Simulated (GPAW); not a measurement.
KRuN:

```
Ru K N
1.0
     2.84110   -1.64553    0.00000
     2.84110    1.64553    0.00000
    -1.89152    0.00000    5.60289
Ru K N
1 1 1
Cartesian
  1.3714 0.0000 3.0563
  5.1595 0.0000 0.3316
  3.2698 0.0000 2.6240
```

The cell comes from a database or a generator and needn't be the stable form of this composition.

Base run:

| Property | Result |
| --- | --- |
| Program | GPAW 26.7.0 |
| Functional | LDA |
| Potentials or basis | the program's PAW data sets (release 1.2.1) made for this functional |
| Cutoff | 800 eV |
| Basis | pw |
| k mesh | 9 × 9 × 5 |
| Occupations | gaussian, width 0.05 eV |
| Spin | no spin polarisation |

Its results: band gap on the k mesh 0.58 eV, indirect (least direct gap 1.22 eV); pressure -9.8 GPa; largest force 0.681 eV/Å.

Q: The run is repeated on the same cell with these changes: functional from LDA to RPBE. What comes out?

A: Band gap on the k mesh 0.59 eV, indirect (least direct gap 1.22 eV); pressure 1.8 GPa; largest force 0.046 eV/Å.

RPBE binds less tightly than LDA, so the same cell stands under more pressure.

Caveats: an odd mesh through Γ misses points on the zone boundary, where band edges often lie.

Not every run made on this cell is shown here.

Wall times with 3 atoms in the input: LDA single point, 68 s; RPBE single point, 71 s. They ran on one thread of AMD EPYC 9R45 (Zen 5). This isn't a like-for-like benchmark. The hosts were shared with other jobs, which can slow a run.
